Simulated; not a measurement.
Crystal: NbW.

```
CELL_PARAMETERS angstrom
1.61743 -2.27363 0.00000
1.61743 2.27363 0.00000
0.00000 0.00000 4.59849
ATOMIC_POSITIONS crystal
W 0.50000 0.50000 0.50000
Nb 0.00000 0.00000 0.00000
```

The cell comes from a database or a generator and needn't be the stable form of this composition.

Program: an electronic-structure code. Alike in all runs: task band structure; potentials or basis all-electron LAPW, scalar-relativistic; no spin polarisation; cell as given; k mesh 10 × 10 × 6; cutoff (eV) 273; smearing fermi-dirac 0.05 eV; basis error allowed 0.001 eV/atom.

Question: Order these runs on this cell by their pressure, lowest first.
A. level PBEsol
B. level r2SCAN
C. level LDA

Answer: C (-11.4 GPa), A (-6.7 GPa), B (-2.1 GPa).

Run times: 3 timed runs behind this (inputs of 2 atoms) took 21 s to 2 min of wall time each, on one thread of AMD EPYC 9R45 (Zen 5) or Intel Xeon at 2.5 GHz (Skylake/Cascade Lake). The hosts were shared, and the program was a development build.
